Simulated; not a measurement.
Input and command of a calculation (plane waves; scalar-relativistic PAW potentials unless the input names others):

```yaml
crystal:
  lattice:
    - [3.7287017178, 0.0, 0.0]
    - [0.0, 3.7287017178, 0.0]
    - [0.0, 0.0, 9.4853579703]
  atoms:
    - { symbol: Zr, position: [0.5, 0.0, 0.7252678095] }
    - { symbol: Zr, position: [0.0, 0.5, 0.2747321905] }
    - { symbol: Si, position: [0.0, 0.0, 0.5] }
    - { symbol: Si, position: [0.5, 0.5, 0.5] }
    - { symbol: Te, position: [0.5, 0.0, 0.1373613684] }
    - { symbol: Te, position: [0.0, 0.5, 0.8626386316] }
basis:
  ecutwfc: 420
kpoints:
  mp_grid: { grid: [10, 10, 4] }
hamiltonian:
  xc: pbe
  dispersion: d3bj
scf:
  occupations: { method: gaussian, width: 0.1 }
  max_iter: 80
output:
  forces: true
  eigenvalues: true
  stress: true
relax:
  adjacent_minimum: "off"
  f_tol: 0.01
  max_steps: 30
  cell: { stress_tol: 0.1, fix: [volume] }
total_charge: -4
```

```bash
dft run input.yaml --threads 1 --pin off --max-ram 2560MiB --backend cpu --events-out ev --progress --plain --runs-dir out
```

Abridged log:
```
Basis set: ecut = 420 eV, 2567 PW (Γ), exchange–correlation on 50×50×128 points (8 copies of the dense FFT grid, shifted against one another)
Bands: 41, of which v1, the nominal top of the filled ones, is band 34 counted from 1 (33 counted from 0)
Symmetry: 16 space group operations
k-points: 63 of 400
SCF iter   1: F=—  HF=-23579.799909 eV  |F-HF|=—  |Δ(HF+E_count)|=         —  Δρ=1.41e-1  dr2=1.69e2  ethr=1.77e-3  ⟨swp⟩=7.0  Hψ=12275  notcnv=0
SCF iter   2: F=—  HF=-23562.703252 eV  |F-HF|=—  |Δ(HF+E_count)|=    1.71e1  Δρ=7.01e-2  dr2=5.07e1  ethr=1.77e-3  ⟨swp⟩=4.1  Hψ=6252  notcnv=0  defer=89
SCF iter   3: F=—  HF=-23555.704494 eV  |F-HF|=—  |Δ(HF+E_count)|=    7.00e0  Δρ=1.76e-2  dr2=3.08e0  ethr=1.77e-3  ⟨swp⟩=5.1  Hψ=6660  notcnv=0  defer=83
SCF iter   4: F=—  HF=-23555.275426 eV  |F-HF|=—  |Δ(HF+E_count)|=   4.29e-1  Δρ=5.38e-3  dr2=1.37e-1  ethr=1.77e-3  ⟨swp⟩=3.6  Hψ=4523  notcnv=0  defer=85
SCF iter   5: F=—  HF=-23555.262414 eV  |F-HF|=—  |Δ(HF+E_count)|=   1.30e-2  Δρ=1.88e-3  dr2=1.60e-2  ethr=2.01e-4  ⟨swp⟩=2.0  Hψ=2909  notcnv=0  defer=83
SCF iter   6: F=—  HF=-23555.260209 eV  |F-HF|=—  |Δ(HF+E_count)|=   2.21e-3  Δρ=3.98e-4  dr2=5.99e-4  ethr=2.36e-5  ⟨swp⟩=2.0  Hψ=3248  notcnv=0  defer=83
SCF iter   7: F=—  HF=-23555.260220 eV  |F-HF|=—  |Δ(HF+E_count)|=   1.13e-5  Δρ=1.16e-4  dr2=2.85e-5  ethr=8.81e-7  ⟨swp⟩=2.1  Hψ=3273  notcnv=0  defer=83
SCF iter   8: F=—  HF=-23555.260241 eV  |F-HF|=—  |Δ(HF+E_count)|=   2.12e-5  Δρ=2.41e-5  dr2=1.60e-6  ethr=4.20e-8  ⟨swp⟩=2.0  Hψ=3581  notcnv=0  defer=83
   ...
SCF iter   6: F=—  HF=-23556.334233 eV  |F-HF|=—  |Δ(HF+E_count)|=   1.13e-5  Δρ=1.88e-5  dr2=7.35e-7  ethr=1.48e-8  ⟨swp⟩=2.0  Hψ=4601  notcnv=0
SCF iter   7: F=-23556.334233 eV  HF=-23556.334233 eV  |F-HF|=3.51e-9  |Δ(HF+E_count)|=   5.48e-8  Δρ=6.71e-6  dr2=7.16e-8  ethr=1.66e-10  ⟨swp⟩=7.0  Hψ=11473  notcnv=0
SCF 6 converged in 7 iterations: F = -23556.334233 eV  dr2 = 7.16e-8
relax step   6: F+E_penalty+E_count = -23556.33423279 eV  Δ(F+E_penalty+E_count) = -5.565e-4 eV  max|allowed force component| = 1.689e-3 eV/Å  Δτ_max = 0.0093 Å  P = -13.106 GPa  Ω = 131.877 Å³  energy of the carried Pulay correction = -1.339e-17 eV  fix = [volume]  reactions: volume -13.106 GPa (7 SCF iters, dr2 threshold 1.13e-7 eV, accepted)
Basis set: ecut = 420 eV, 2559 PW (Γ), exchange–correlation on 48×48×144 points (8 copies of the dense FFT grid, shifted against one another)
Initial wavefunctions: pseudopotential atomic-orbital guess (no wavefunctions were taken with the density)
SCF iter   1: F=—  HF=-23556.335665 eV  |F-HF|=—  |Δ(HF+E_count)|=         —  Δρ=2.29e-4  dr2=2.78e-6  ethr=8.72e-7  ⟨swp⟩=2.8  Hψ=16765  notcnv=0
SCF iter   2: F=—  HF=-23556.335975 eV  |F-HF|=—  |Δ(HF+E_count)|=   3.10e-4  Δρ=1.18e-4  dr2=8.08e-7  ethr=4.09e-9  ⟨swp⟩=2.0  Hψ=4143  notcnv=0
SCF iter   3: F=—  HF=-23556.336060 eV  |F-HF|=—  |Δ(HF+E_count)|=   8.52e-5  Δρ=3.47e-6  dr2=1.88e-8  ethr=1.19e-9  ⟨swp⟩=2.0  Hψ=3804  notcnv=0
SCF iter   4: F=—  HF=-23556.336060 eV  |F-HF|=—  |Δ(HF+E_count)|=  5.20e-10  Δρ=1.43e-6  dr2=3.38e-9  ethr=2.76e-11  ⟨swp⟩=2.5  Hψ=3893  notcnv=0
SCF iter   5: F=—  HF=-23556.336060 eV  |F-HF|=—  |Δ(HF+E_count)|=   3.77e-9  Δρ=3.34e-7  dr2=6.01e-10  ethr=4.97e-12  ⟨swp⟩=2.0  Hψ=3438  notcnv=0
SCF iter   6: F=-23556.336060 eV  HF=-23556.336060 eV  |F-HF|=5.09e-11  |Δ(HF+E_count)|=  4.37e-11  Δρ=1.24e-7  dr2=7.89e-11  ethr=1.00e-12  ⟨swp⟩=5.0  Hψ=8821  notcnv=0
SCF 7 converged in 6 iterations: F = -23556.336060 eV  dr2 = 7.89e-11
SCF converged after 6 iterations
Free energy (F): -23556.336060 eV
Harris-Foulkes:  -23556.336060 eV  (|F-HF|=5.09e-11)
Internal energy: -23556.326655 eV  (E = F + TS)
E sigma→0 (E₀):  -23556.331358 eV
Entropy (-TS):   -0.009405 eV (-1.568 meV/atom)
Fermi energy:    13.352142 eV
  E_disp       = -2.983282  (pairwise vdW)
--- Forces (eV/Å), atoms counted from 1 ---
  atom   1  Zr     0.00000000     0.00000000    -0.00231348
  atom   2  Zr     0.00000000     0.00000000     0.00231348
  atom   3  Si     0.00000000     0.00000000     0.00000000
  atom   4  Si     0.00000000     0.00000000     0.00000000
  atom   5  Te     0.00000000     0.00000000    -0.00166140
  atom   6  Te     0.00000000     0.00000000     0.00166140
--- Stress (GPa, compression-positive) ---
      -13.119366       0.000000       0.000000
        0.000000     -13.119366       0.000000
        0.000000       0.000000     -13.043306
  P = ⅓ Tr σ = -13.0940 GPa (-130.940 kbar)
--- Relaxed structure (6 steps of the walk, 6 accepted, 1 SCFs on fresh bases) ---
  F+E_penalty+E_count = -23556.33606039 eV   max|allowed force component| = 2.313e-3 eV/Å   (the final SCF, on the basis selected at the relaxed cell)
  cell:  # Å, volume = 131.8770 Å³
    - [3.56259811, 0.0, 0.0]
    - [0.0, 3.56259811, 0.0]
    - [0.0, 0.0, 10.39047361]
  atoms:
    - { symbol: Zr, position: [0.49999999, 0.0, 0.69336844] }
    - { symbol: Zr, position: [0.0, 0.49999999, 0.30663155] }
    - { symbol: Si, position: [0.0, 0.0, 0.5] }
    - { symbol: Si, position: [0.49999999, 0.49999999, 0.5] }
    - { symbol: Te, position: [0.49999999, 0.0, 0.15457234] }
    - { symbol: Te, position: [0.0, 0.49999999, 0.84542765] }
```

Task: Find the fault.

Result: The fault is a net charge on a solid that should be neutral, 4 electrons a cell too many, offset by a uniform background, so that energy and pressure hang on that convention (total_charge: not typed → -4, the first being the value of the sound run). Setting it back cures it. The run converged all the same, with a total energy on another zero, pressure -13.09 GPa (with the neutralising background of the charged cell), largest force 0.002 eV/Å, no gap on the mesh, so convergence alone doesn't show that an input is right. A reference run from the same start on usual settings converged, and the end of its own relaxation has pressure -2.48 GPa, largest force 0.000 eV/Å, no gap on the mesh (its cell was held, or driven to that pressure on purpose).

The run took 110 s on 1 thread of Intel(R) Xeon(R) 6975P-C (Granite Rapids) (shared host), peak memory 0.61 GiB.